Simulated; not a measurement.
**Fe2O3 (Hematite): band structure with r2SCAN**

Fe2O3 (Hematite):

```
CELL_PARAMETERS angstrom
2.51900 1.45435 4.59067
-2.51900 1.45435 4.59067
0.00000 -2.90869 4.59067
ATOMIC_POSITIONS crystal
Fe 0.35530 0.35530 0.35530
Fe 0.14470 0.14470 0.14470
Fe 0.64470 0.64470 0.64470
Fe 0.85530 0.85530 0.85530
O 0.55590 0.25000 0.94410
O 0.25000 0.94410 0.55590
O 0.94410 0.55590 0.25000
O 0.44410 0.75000 0.05590
O 0.75000 0.05590 0.44410
O 0.05590 0.44410 0.75000
```

```json
{"Program": "unnamed code", "Task": "band structure", "Functional": "r2SCAN", "Potentials or basis": "built-in PAW", "Cutoff": "500 eV (not typed: the program's choice for these potentials)", "k mesh": "7 × 7 × 7", "Occupations": "fermi-dirac, width 0.05 eV", "Spin": "collinear spin, ferromagnetic start", "Starting moments": "[3.0, 3.0, 3.0, 3.0, 0.0, 0.0, 0.0, 0.0, 0.0, 0.0] μB", "Path": "[[\"G\", \"L\", \"B1\"], [\"B\", \"Z\", \"G\", \"X\"], [\"Q\", \"F\", \"P1\", \"Z\"], [\"L\", \"P\"]]", "Points for each segment of the path": "10"}
```

* Pressure: 5.6 GPa
* Band gap on the k mesh: 0.24 eV, indirect (least direct gap 0.57 eV)
* Band gap along the path: 0.24 eV, indirect (least direct gap 0.57 eV)
* Net moment: 19.99 μB per cell
* Absolute moment: 20.00 μB per cell
* Site moments: Fe +3.92; O +0.45 μB

Stress tensor (GPa, compression positive):
```
6.70 0.00 0.00
0.00 6.70 0.00
0.00 0.00 3.47
```

Levels at the corners of the path, in eV from the valence-band top:
Spin up:
```tsv
point	band 56	band 57	band 58	band 59	band 60	band 61	band 62	band 63	band 64	band 65
Γ	-1.35	-0.61	-0.61	0.00	0.00	4.14	8.21	10.33	10.80	11.61
L	-1.24	-1.05	-1.05	-0.56	-0.56	7.50	7.50	9.13	9.13	10.81
B1	-1.39	-0.67	-0.67	-0.37	-0.37	8.33	8.33	8.64	8.64	10.63
B	-1.39	-0.67	-0.67	-0.37	-0.37	8.33	8.33	8.64	8.64	10.63
Z	-1.78	-0.47	-0.47	-0.47	-0.47	6.81	6.81	10.94	10.94	11.57
Γ	-1.35	-0.61	-0.61	0.00	0.00	4.14	8.21	10.33	10.80	11.61
X	-1.00	-0.93	-0.56	-0.40	-0.28	8.12	8.20	8.28	9.64	9.83
Q	-1.00	-0.93	-0.56	-0.40	-0.28	8.12	8.20	8.28	9.64	9.83
F	-1.56	-0.84	-0.41	-0.35	-0.29	7.98	8.21	9.27	9.37	10.00
P1	-1.32	-0.80	-0.73	-0.51	-0.27	8.22	8.27	8.52	9.24	10.23
Z	-1.78	-0.47	-0.47	-0.47	-0.47	6.81	6.81	10.94	10.94	11.57
L	-1.24	-1.05	-1.05	-0.56	-0.56	7.50	7.50	9.13	9.13	10.81
P	-1.32	-0.80	-0.73	-0.51	-0.27	8.22	8.27	8.52	9.24	10.23
```
Spin down:
```
point  band 36  band 37  band 38  band 39  band 40  band 41  band 42  band 43  band 44  band 45
    Γ    -2.70    -2.70    -1.80    -1.80    -1.74     0.57     0.65     0.65     0.98     0.98
    L    -3.10    -2.77    -2.77    -1.84    -1.84     0.40     0.40     1.12     1.12     1.33
   B1    -3.04    -2.60    -2.60    -2.06    -2.06     0.44     0.44     0.85     0.85     1.16
    B    -3.04    -2.60    -2.60    -2.06    -2.06     0.44     0.44     0.85     0.85     1.16
    Z    -2.92    -2.37    -2.37    -2.37    -2.37     0.92     0.92     0.92     0.92     1.14
    Γ    -2.70    -2.70    -1.80    -1.80    -1.74     0.57     0.65     0.65     0.98     0.98
    X    -2.97    -2.74    -2.34    -2.27    -1.88     0.32     0.42     0.86     0.89     1.13
    Q    -2.97    -2.74    -2.34    -2.27    -1.88     0.32     0.42     0.86     0.89     1.13
    F    -2.72    -2.71    -2.67    -2.40    -1.97     0.50     0.53     0.71     0.74     1.04
   P1    -2.98    -2.60    -2.48    -2.48    -1.97     0.49     0.58     0.68     0.93     1.18
    Z    -2.92    -2.37    -2.37    -2.37    -2.37     0.92     0.92     0.92     0.92     1.14
    L    -3.10    -2.77    -2.77    -1.84    -1.84     0.40     0.40     1.12     1.12     1.33
    P    -2.98    -2.60    -2.48    -2.48    -1.97     0.49     0.58     0.68     0.93     1.18
```

Run time: 74 s on 4 threads of AMD EPYC 7R43 64-Core Processor (Zen 3), with other jobs on the host, peak memory 1.3 GiB.

Caveat: the magnetic or orbital state may not be the lowest; only a ferromagnetic start was run, and an antiferromagnetic order may lie lower in energy; the PAW data sets come from PBE, with cores solved anew for the run's functional, which leaves a small shift of forces and pressure. r2SCAN opens gaps a little over a GGA but as a rule still falls short of measured ones.
